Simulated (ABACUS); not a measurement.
RuW in ABACUS: the effect of functional

Crystal: RuW.

```
W Ru
1.0
     2.71033    0.00000    0.00000
    -1.35516    2.34721    0.00000
     0.00000    0.00000    4.37115
W Ru
1 1
Direct
  0.66667 0.33333 0.00000
  0.00000 0.00000 0.50000
```

The cell comes from a database or a generator and needn't be the stable form of this composition.

The cell isn't the ideal one: volume scaled by 0.94.

Alike in all runs:

| Quantity | Value |
| --- | --- |
| Program | ABACUS 3.10.1 |
| Task | equation of state |
| Potentials or basis | SG15 ONCV 1.2 PBE |
| Cutoff | 1143 eV |
| Density cutoff | 4572 eV |
| Basis | plane waves |
| k mesh | 8 × 8 × 4 |
| Occupations | fermi-dirac, width 0.05 eV |
| Spin | no spin polarisation |

| functional | pressure (GPa) |
| --- | --- |
| LDA | 2.7 |
| PBE | 25.6 |
| PBEsol | 13.7 |
| BLYP | 34.8 |
| AM05 | 12.2 |
| TPSS | 19.4 |
| SCAN | ? |

What does the run with functional SCAN give?

Pressure 7.4 GPa.

Caveats: the potentials were made for another functional, which shifts forces and pressure (some runs).

Time and hardware: 7 timed runs behind this (inputs of 2 atoms) took 6.4 to 23 s of wall time each (median 7 s), on 4 MPI ranks of AMD EPYC 9R45 (Zen 5). Among them: LDA equation of state, 6.4 s; TPSS equation of state, 23 s. Each time covers all that its run computed. The hosts were shared with other jobs, which can slow a run.
